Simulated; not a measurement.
Computed with an electronic-structure code, DFT, PBE, PAW with the program's default frozen-core files, scalar-relativistic.

Each compound is held at the geometry listed; prototypes and MP cells needn't be known phases (conventional cell, sites, settings):

MgO: Fm-3m, a = 4.27 Å, b = 4.27 Å, c = 4.27 Å, α = 90.00°, β = 90.00°, γ = 90.00°; Mg 4a (0.000 0.000 0.000), O 4b (0.500 0.000 0.000); COD 9006462, measured, may be off; 10×10×10 k mesh, smearing 0.01 eV, no spin
MgSe: Fm-3m, a = 5.51 Å, b = 5.51 Å, c = 5.51 Å, α = 90.00°, β = 90.00°, γ = 90.00°; Mg 4a (0.000 0.000 0.000), Se 4b (0.500 0.000 0.000); rocksalt type, relaxed by us; 11×11×11 k mesh, smearing 0.03 eV, no spin
MgS: Fm-3m, a = 5.20 Å, b = 5.20 Å, c = 5.20 Å, α = 90.00°, β = 90.00°, γ = 90.00°; Mg 4a (0.000 0.000 0.000), S 4b (0.500 0.000 0.000); COD 9008672, reported; 10×10×10 k mesh, smearing 0.03 eV, no spin
MgTe: Fm-3m, a = 5.98 Å, b = 5.98 Å, c = 5.98 Å, α = 90.00°, β = 90.00°, γ = 90.00°; Mg 4a (0.000 0.000 0.000), Te 4b (0.500 0.000 0.000); rocksalt type, relaxed by us; 11×11×11 k mesh, smearing 0.08 eV, no spin

Semilocal functionals give too small gaps and can close them; gaps under 0.4 eV may also close off the mesh.

Spin–orbit coupling is left out, though it moves levels of the heavy atoms by tenths of an eV or more.

The table gives the Bader charge on Mg.

| compound | charge | gap |
| --- | --- | --- |
| MgO (Fm-3m) | +1.72 e | 4.35 eV |
| MgSe (Fm-3m) | +1.64 e | 1.77 eV |
| MgS (Fm-3m) | +1.67 e | 2.79 eV |
| MgTe (Fm-3m) | +1.58 e | 0.45 eV |

Timing: 4 timed runs behind this (inputs of 2 atoms) needed 10 to 11 s of wall time each, on one thread (processor not recorded). The program was a development build.
